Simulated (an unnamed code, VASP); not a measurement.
**One calculation of MoSe2, two programs**

```xyz
6
Lattice="3.2880 0.0000 0.0000 -1.6440 2.8475 0.0000 0.0000 0.0000 12.9000" Properties=species:S:1:pos:R:3 pbc="T T T"
Mo    1.6440    0.9492    9.6750
Mo    0.0000    1.8983    3.2250
Se    1.6440    0.9492    4.8375
Se    0.0000    1.8983   11.2875
Se    1.6440    0.9492    1.6125
Se    0.0000    1.8983    8.0625
```

Alike in both runs: task relaxation of cell and atoms; functional BLYP; dispersion D4; k mesh 9 × 9 × 2; occupations fermi-dirac, width 0.05 eV; no spin polarisation.

```csv
,VASP,unnamed code
version,VASP 6.6.1,unnamed code
potentials or method,"VASP PAW PBE potentials, release 64 (Mo_sv, Se)",unnamed-code PAW
plane-wave cutoff (eV),600,420
valence electrons in the cell,52,92
```

VASP gave:

```
relaxed volume (Å³/atom)                                     : 20.42
relaxed cell length with the largest relative difference (Å) : 12.694
energy change over the relaxation (meV/atom)                 : -61
```

Q: What did the unnamed code give for the same quantities?

A: Relaxed volume (Å³/atom): 20.37; relaxed cell length with the largest relative difference (Å): 12.664; energy change over the relaxation (meV/atom): -56.

The two sets of potentials don't hold the same shells in valence.

Caveats: the PAW data sets were made with another functional, which shifts forces and pressure a little (VASP); the plane-wave basis is chosen anew once the cell has moved, so the energies of steps on either side of that aren't comparable (unnamed code); the PAW data sets come from PBE, with cores solved anew for the run's functional, which leaves a small shift of forces and pressure (unnamed code). Zero-point motion and thermal expansion aren't in these numbers. A k mesh can miss the band edges.

Time and hardware:

- unnamed code: 85 s of wall time on 2 threads of an Intel Xeon at 2.5 GHz (Skylake/Cascade Lake), started by `dft run input.yaml --threads 2 --pin off --max-ram 5632MiB --backend cpu --events-out ev --progress --plain --runs-dir out`.

Each run was timed once on a shared host, so it is rough. The unnamed code's time covers its whole relaxation, of 10 steps. The unnamed code was a development build. These times show the scale of the cost.
